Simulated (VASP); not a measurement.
Set up this calculation in VASP 6.6.1, as the native input.

* Task: band structure
* Functional: PBE
* Potentials or basis: VASP PAW PBE potentials, release 64 (Hg, S)
* Cutoff: 520 eV
* k mesh: 8 × 8 × 4
* Occupations: gaussian, width 0.02 eV
* Spin: no spin polarisation
* Ladder: free
* Further INCAR settings: ALGO = Normal; EDIFF = 1e-06; NBANDS = 36

HgS:

```xyz
6
Lattice="4.1450 0.0000 0.0000 -2.0725 3.5897 0.0000 0.0000 0.0000 9.4960" Properties=species:S:1:pos:R:3 pbc="T T T"
Hg    0.5807    1.0058    0.0000
Hg   -1.4918    2.5838    3.1653
Hg    2.9836    0.0000    6.3307
S     1.0593    1.8347    4.7480
S    -1.0132    1.7550    7.9133
S     2.0265    0.0000    1.5827
```

Measurements of this composition are mostly on another form, of space group No. 152.

One way to write it, as run:

POSCAR

```
HgS
1.0
    4.1450000000      0.0000000000      0.0000000000
   -2.0725000000      3.5896752987      0.0000000000
    0.0000000000      0.0000000000      9.4960000000
Hg S
3 3
Direct
    0.2802000000      0.2802000000      0.0000000000
    0.0000000000      0.7198000000      0.3333333333
    0.7198000000      0.0000000000      0.6666666667
    0.5111000000      0.5111000000      0.5000000000
    0.0000000000      0.4889000000      0.8333333333
    0.4889000000      0.0000000000      0.1666666667
```

INCAR.step1

```
PREC = Accurate
ENCUT = 520
EDIFF = 1E-6
ISMEAR = 0
SIGMA = 0.02
LREAL = False
LASPH = True
NELM = 80
ALGO = Normal
ISIF = 2
LWAVE = False
LCHARG = True
GGA = PE
NBANDS = 36
KPAR = 2
```

KPOINTS.step1

```
Automatic mesh
0
Gamma
  8 8 4
```

INCAR.step2

```
PREC = Accurate
ENCUT = 520
EDIFF = 1E-6
ISMEAR = 0
SIGMA = 0.05
LREAL = False
LASPH = True
NELM = 80
ALGO = Normal
ISIF = 2
LWAVE = False
LCHARG = False
GGA = PE
NBANDS = 36
ICHARG = 11
KPAR = 2
```

KPOINTS.step2

```
path GMKGALHA,LM,KH
20
line-mode
reciprocal
 0.0000000000  0.0000000000  0.0000000000  G
 0.5000000000  0.0000000000  0.0000000000  M

 0.5000000000  0.0000000000  0.0000000000  M
 0.3333333333  0.3333333333  0.0000000000  K

 0.3333333333  0.3333333333  0.0000000000  K
 0.0000000000  0.0000000000  0.0000000000  G

 0.0000000000  0.0000000000  0.0000000000  G
 0.0000000000  0.0000000000  0.5000000000  A

 0.0000000000  0.0000000000  0.5000000000  A
 0.5000000000  0.0000000000  0.5000000000  L

 0.5000000000  0.0000000000  0.5000000000  L
 0.3333333333  0.3333333333  0.5000000000  H

 0.3333333333  0.3333333333  0.5000000000  H
 0.0000000000  0.0000000000  0.5000000000  A

 0.5000000000  0.0000000000  0.5000000000  L
 0.5000000000  0.0000000000  0.0000000000  M

 0.3333333333  0.3333333333  0.0000000000  K
 0.3333333333  0.3333333333  0.5000000000  H
```

Potentials or basis: VASP PAW PBE potentials, release 64 (Hg, S).

Run with:

```bash
$ cat potpaw_PBE.64/Hg/POTCAR potpaw_PBE.64/S/POTCAR > POTCAR
$ cp INCAR.step1 INCAR
$ cp KPOINTS.step1 KPOINTS
$ mpirun -np 2 vasp_std > vasp.out
$ cp INCAR.step2 INCAR
$ cp KPOINTS.step2 KPOINTS
$ mpirun -np 2 vasp_std > vasp.out
```

Results of the run:

- Band gap on the k mesh: 1.44 eV, indirect (least direct gap 1.47 eV)
- Band gap along the path: 1.44 eV, indirect (least direct gap 1.47 eV)

Caveat: the log is that of the step along the path at fixed density, whose energy, stress, charges and moments have no meaning; spin-orbit coupling is left out, which moves the levels of the heavy elements.

Run time: 3.1 min on 2 MPI ranks on Intel(R) Xeon(R) Platinum 8488C (Sapphire Rapids) (shared host), peak memory 0.74 GiB a rank.
